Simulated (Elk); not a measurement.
GaN in Elk: the effect of functional

Crystal: GaN.

```
CELL_PARAMETERS angstrom
0.00000 2.25350 2.25350
2.25350 0.00000 2.25350
2.25350 2.25350 0.00000
ATOMIC_POSITIONS crystal
Ga 0.00000 0.00000 0.00000
N 0.25000 0.25000 0.25000
```

The cell is a database's computed one.

Alike in all runs:

| Quantity | Value |
| --- | --- |
| Program | Elk 11.2.3 (patched build) |
| Task | band structure |
| Potentials or basis | APW+lo |
| rgkmax | 8 |
| k mesh | 10 × 10 × 10 |
| Occupations | fermi-dirac, width 0.05 eV |
| Spin | no spin polarisation |

Q: One run gave: gap on the mesh 1.67 eV. Which functional did it use?
A. PBEsol
B. PBE
C. LDA

A: A.

```tsv
functional	gap on the mesh (eV)
PBE	1.73
LDA	1.73
PBEsol	1.67
```

A k mesh can miss the band edges.

Not every run made on this cell is shown here.

Wall times with 2 atoms in the input: LDA band structure, 68 s; PBEsol band structure, 70 s; PBE band structure, 74 s. They ran on 2 threads of Arm Neoverse N1. This isn't a like-for-like benchmark. The hosts were shared, so the times are rough.
